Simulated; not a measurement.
# AlP: the cost of one run

Method: DFT PBEsol, scalar-relativistic, plane waves, PAW.

17 further runs of the same task are left out: 17 set aside as unsound or not needed.

### 1 The structure to begin with

It takes space group P6_3mc (No. 186, hexagonal). The conventional cell has a = 3.862 Å, b = 3.862 Å, c = 6.339 Å, α = 90.00°, β = 90.00°, γ = 120.00°. Al (site symmetry 3m) has 4 P at 2.37 to 2.38 Å as nearest neighbours. P (site symmetry 3m) has 4 Al at 2.37 to 2.38 Å as nearest neighbours.

Structure file:

```
Al P
1.0
     3.86168    0.00000    0.00000
    -1.93084    3.34432    0.00000
     0.00000    0.00000    6.33918
Al P
2 2
Direct
  0.33333 0.66667 0.00008
  0.66667 0.33333 0.50008
  0.33333 0.66667 0.37492
  0.66667 0.33333 0.87492
```

It goes back to an entry of the Materials Project, which need not be the stable form.

This cell was relaxed beforehand with the same method: volume 20.47 Å³/atom, gap on the mesh 1.87 eV.

### 2 The scan

The energy is mapped over volume and the cell's shape.

First coordinate, volume per atom: 7 values from 18.01 to 22.92 Å³. Second coordinate, c/a of the conventional cell: 7 values from 1.515 to 1.779.

Relaxed at each point: the atoms inside the fixed cell. Energies count from the relaxed crystal. Points are written as (first, second).

### 3 Grid point (18.01 Å³, 1.642)

The input, input.yaml:

```yaml
crystal:
  lattice:
    - [3.7005837661, 0.0, 0.0]
    - [-1.8502918831, 3.2047995502, 0.0]
    - [0.0, 0.0, 6.0747261868]
  atoms:
    - { symbol: Al, position: [0.3333333333, 0.6666666667, 7.94283e-05] }
    - { symbol: Al, position: [0.6666666667, 0.3333333333, 0.5000794283] }
    - { symbol: P, position: [0.3333333333, 0.6666666667, 0.3749205717] }
    - { symbol: P, position: [0.6666666667, 0.3333333333, 0.8749205717] }
basis:
  ecutwfc: 420
kpoints:
  mp_grid: { grid: [9, 9, 6] }
hamiltonian:
  xc: pbesol
  pseudopotentials: { kind: paw, paw: { folder: soft_1 } }
scf:
  occupations: { method: gaussian, width: 0.05 }
output:
  forces: true
  stress: true
  eigenvalues: true
relax:
  adjacent_minimum: "off"
  f_tol: 0.01
  max_steps: 30
```

Command:

```sh
$ dft run input.yaml --threads 1 --pin off --max-ram 2048MiB --backend cpu --events-out ev --progress --plain --runs-dir out
```

What time and memory should one allow on 1 thread of AMD EPYC 9R45 (Zen 5), shared host?

About 4.6 s, with a peak of 0.43 GiB.
